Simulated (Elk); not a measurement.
## Eigenvalues along a path: LaS, speed of light × 0.9

```yaml
crystal:
  lattice:
    - [0.00000, 2.92700, 2.92700]
    - [2.92700, 0.00000, 2.92700]
    - [2.92700, 2.92700, 0.00000]
  atoms:
    - { symbol: La, position: [0.00000, 0.00000, 0.00000] }
    - { symbol: S, position: [0.50000, 0.50000, 0.50000] }
```

The cell is entry 1539531 of the Crystallography Open Database, unrelaxed.

Level of theory: DFT with PBEsol, scalar-relativistic, in Elk 11.2.3 (with local patches); a Γ-centred 9×9×9 k mesh, Fermi–Dirac smearing of 0.054 eV, R·Kmax = 7.5, lmax = 8, sphere radii La 2.94, S 2.31 bohr, no spin polarisation. all-electron APW+lo with Dirac cores.

This run: speed of light scaled by 0.9.

The speed of light is scaled for the sake of the experiment; factors under 1 make relativity stronger than in nature.

Spin–orbit coupling is left out of the bands (the Dirac cores keep it), which matters for the heavy atoms. Elk's basis wasn't converged run by run.

Path points, in fractions of the reciprocal vectors: Γ (0.000, 0.000, 0.000), X (0.500, 0.000, 0.500), U (0.625, 0.250, 0.625), K (0.375, 0.375, 0.750), L (0.500, 0.500, 0.500), W (0.500, 0.250, 0.750). The distance column jumps between branches of the path. Levels in eV from the Fermi level; bands 2 to 19, counted from the lowest band of the run. The gap is zero.

```
# k(1/Å) point b2 b3 b4 b5 b6 b7 b8 b9 b10 b11 b12 b13 b14 b15 b16 b17 b18 b19
0.000 Γ -16.73 -16.73 -16.73 -13.99 -3.28 -3.28 -3.28 0.15 0.15 0.15 1.13 1.13 1.24 1.67 2.49 2.49 2.49 2.91
0.153 - -16.82 -16.74 -16.74 -13.86 -3.70 -3.32 -3.32 -0.05 0.34 0.34 1.17 1.24 1.74 1.79 2.50 2.51 2.51 2.92
0.307 - -17.03 -16.78 -16.78 -13.59 -4.45 -3.40 -3.40 -0.48 0.86 0.86 1.29 1.38 2.01 2.45 2.50 2.55 2.55 2.98
0.460 - -17.23 -16.84 -16.84 -13.38 -4.94 -3.45 -3.45 -0.95 1.47 1.47 1.47 1.58 2.18 2.51 2.63 2.63 2.73 3.16
0.613 - -17.36 -16.90 -16.90 -13.37 -4.94 -3.45 -3.45 -1.36 1.68 1.78 1.91 1.91 2.30 2.51 2.69 2.69 2.99 3.62
0.767 - -17.42 -16.95 -16.95 -13.54 -4.53 -3.41 -3.41 -1.68 1.89 1.94 2.13 2.13 2.37 2.51 2.73 2.73 3.31 4.18
0.920 - -17.42 -16.99 -16.99 -13.75 -4.00 -3.37 -3.37 -1.87 2.04 2.05 2.22 2.22 2.40 2.50 2.75 2.75 3.63 4.49
1.073 X -17.42 -17.00 -17.00 -13.83 -3.74 -3.35 -3.35 -1.94 2.08 2.11 2.25 2.25 2.41 2.49 2.75 2.75 3.76 4.56
1.200 - -17.41 -17.06 -16.99 -13.76 -3.76 -3.55 -3.45 -1.73 2.05 2.10 2.24 2.24 2.41 2.46 2.74 3.04 3.95 4.41
1.326 - -17.37 -17.20 -16.97 -13.57 -4.01 -3.79 -3.73 -1.22 1.95 2.04 2.20 2.23 2.41 2.43 2.72 3.71 4.06 4.22
1.453 U -17.37 -17.31 -16.93 -13.32 -4.52 -4.06 -3.83 -0.53 1.75 1.95 2.15 2.23 2.41 2.42 2.72 3.70 3.94 4.13
2.110 K -17.37 -17.31 -16.93 -13.32 -4.52 -4.06 -3.83 -0.53 1.75 1.95 2.15 2.23 2.41 2.42 2.72 3.70 3.94 4.13
2.252 - -17.53 -17.22 -16.87 -13.06 -5.01 -4.39 -3.87 0.40 1.40 1.79 2.08 2.26 2.42 2.43 2.76 3.40 3.53 3.84
2.395 - -17.62 -17.12 -16.82 -12.89 -5.33 -4.60 -3.87 0.99 1.29 1.54 1.99 2.27 2.41 2.43 2.87 3.17 3.23 3.54
2.537 - -17.61 -17.01 -16.78 -12.86 -5.39 -4.65 -3.82 0.59 1.23 1.75 1.88 2.28 2.38 2.44 2.90 2.95 3.13 3.40
2.679 - -17.50 -16.92 -16.75 -13.00 -5.17 -4.52 -3.71 0.27 0.90 1.64 1.79 2.24 2.31 2.46 2.72 2.77 3.06 3.19
2.822 - -17.30 -16.84 -16.73 -13.27 -4.72 -4.23 -3.57 0.07 0.59 1.32 1.48 2.13 2.19 2.48 2.59 2.61 2.84 3.00
2.964 - -17.05 -16.78 -16.73 -13.60 -4.12 -3.83 -3.42 0.02 0.35 0.75 1.31 1.85 2.00 2.26 2.49 2.54 2.56 2.95
3.106 - -16.82 -16.74 -16.73 -13.88 -3.54 -3.45 -3.32 0.09 0.20 0.31 1.19 1.38 1.55 1.78 2.50 2.51 2.51 2.92
3.248 Γ -16.73 -16.73 -16.73 -13.99 -3.28 -3.28 -3.28 0.15 0.15 0.15 1.13 1.13 1.24 1.67 2.49 2.49 2.49 2.91
3.403 - -16.85 -16.73 -16.73 -13.86 -3.54 -3.43 -3.43 0.12 0.26 0.26 1.34 1.34 1.55 1.80 2.50 2.51 2.51 2.93
3.558 - -17.12 -16.75 -16.75 -13.53 -4.14 -3.78 -3.78 0.12 0.55 0.55 1.78 1.78 2.05 2.31 2.50 2.56 2.56 2.99
3.713 - -17.43 -16.76 -16.76 -13.14 -4.81 -4.17 -4.17 0.28 0.99 0.99 2.08 2.08 2.25 2.50 2.64 2.64 2.88 3.41
3.868 - -17.70 -16.77 -16.77 -12.78 -5.37 -4.49 -4.49 0.62 1.45 1.45 2.21 2.21 2.36 2.50 2.80 2.80 2.95 4.08
4.023 - -17.87 -16.79 -16.79 -12.53 -5.75 -4.70 -4.70 1.07 1.77 1.77 2.27 2.27 2.41 2.51 2.87 3.07 3.07 4.24
4.178 L -17.93 -16.79 -16.79 -12.45 -5.89 -4.78 -4.78 1.32 1.87 1.87 2.28 2.28 2.43 2.51 2.78 3.22 3.22 4.18
4.304 - -17.91 -16.82 -16.80 -12.51 -5.80 -4.74 -4.71 1.26 1.76 1.87 2.24 2.28 2.43 2.49 2.82 3.12 3.28 4.41
4.431 - -17.83 -16.90 -16.83 -12.67 -5.56 -4.62 -4.52 1.08 1.48 1.90 2.17 2.27 2.42 2.45 2.87 2.99 3.49 4.74
4.557 - -17.71 -17.01 -16.88 -12.88 -5.26 -4.42 -4.28 0.85 1.13 1.97 2.12 2.25 2.42 2.42 2.89 2.93 3.80 4.66
4.684 - -17.55 -17.12 -16.96 -13.08 -5.00 -4.16 -4.04 0.66 0.80 2.07 2.12 2.24 2.39 2.42 2.91 2.92 4.16 4.29
4.810 - -17.38 -17.19 -17.07 -13.23 -4.84 -3.91 -3.88 0.55 0.59 2.14 2.15 2.22 2.36 2.41 2.94 2.94 3.95 4.23
4.937 W -17.22 -17.22 -17.22 -13.28 -4.79 -3.82 -3.82 0.51 0.51 2.17 2.17 2.21 2.34 2.40 2.96 2.96 3.82 4.02
5.071 - -17.30 -17.19 -17.14 -13.36 -4.60 -3.82 -3.76 -0.34 1.29 2.14 2.21 2.21 2.36 2.41 2.84 3.23 3.62 4.20
5.205 - -17.36 -17.12 -17.07 -13.56 -4.13 -3.79 -3.63 -1.11 1.80 2.12 2.21 2.23 2.39 2.41 2.78 3.34 3.73 4.33
5.339 - -17.40 -17.04 -17.02 -13.75 -3.76 -3.59 -3.45 -1.70 2.03 2.11 2.23 2.24 2.41 2.45 2.76 3.01 4.00 4.30
5.474 X -17.42 -17.00 -17.00 -13.83 -3.74 -3.35 -3.35 -1.94 2.08 2.11 2.25 2.25 2.41 2.49 2.75 2.75 3.76 4.56
```

Time and hardware: the Elk run behind this (2 atoms in its input) took 19 s of wall time on one thread of Arm Neoverse V1. Launch command: `OMP_NUM_THREADS=1 elk`. The host was shared, so the time is rough.
